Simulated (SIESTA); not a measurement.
Runs of SIESTA 5.4.2 on ZrO2. It takes space group I4_1/amd (No. 141, tetragonal). Conventional cell: a = 4.015 Å, b = 4.015 Å, c = 10.692 Å, α = 90.00°, β = 90.00°, γ = 90.00°. Around Zr (site symmetry -4m2) lie 6 O at 2.07 to 2.16 Å. O (site symmetry 2mm) is surrounded by 3 Zr at 2.07 to 2.16 Å. Measurements of this composition are mostly on another form, of space group No. 14.

| task | level | potentials or basis | k mesh | gap on the mesh (eV) | pressure (GPa) | V0 of scaled cells (Å³/atom) | B0 (GPa) | largest force (eV/Å) |
| --- | --- | --- | --- | --- | --- | --- | --- | --- |
| band structure | PBEsol | PseudoDojo 0.4 standard (PBEsol files), DZP (energy shift 0.003 Ry; two zetas on semicore shells) | 9 × 9 × 9 | (c) | (a) | - | - | 0.01 |
| equation of state | LDA | PseudoDojo 0.4 standard (LDA files), DZP (energy shift 0.003 Ry; two zetas on semicore shells) | 7 × 7 × 7 | - | - | 14.32 | 194 | - |
| band structure | LDA | PseudoDojo 0.4 standard (LDA files), DZP (energy shift 0.003 Ry; two zetas on semicore shells) | 9 × 9 × 9 | 3.58 | -0.6 | - | - | 0.08 |
| equation of state | PBEsol | PseudoDojo 0.4 standard (PBEsol files), DZP (energy shift 0.003 Ry; two zetas on semicore shells) | 7 × 7 × 7 | - | - | 14.61 | (b) | - |

Alike in all rows: no spin polarisation; cell as given; smearing fermi-dirac 0.05 eV; grid cutoff 800 Ry; energy shift 0.003 Ry.

Fill in the values left out.

(a) 3.2; (b) 183; (c) 3.61.

Caveats: the basis of atomic orbitals isn't converged, which shifts pressures, moduli and gaps; the cell was scaled at fixed shape and fractional positions, which overstates the stiffness of a crystal with free parameters, most of all of layers and chains (some runs).

A k mesh can miss the band edges, and the runs leave out spin-orbit coupling on Zr.

Not every run made on this cell is shown here.

Wall-clock times with 6 atoms in the input: LDA band structure, 2.4 min; PBEsol band structure, 2.5 min; LDA equation of state, 13 min; PBEsol equation of state, 16 min. They ran on one thread of Arm Neoverse V1 or Arm Neoverse V2. The times give a sense of scale, and aren't a controlled comparison. The hosts were shared, so the times are rough.
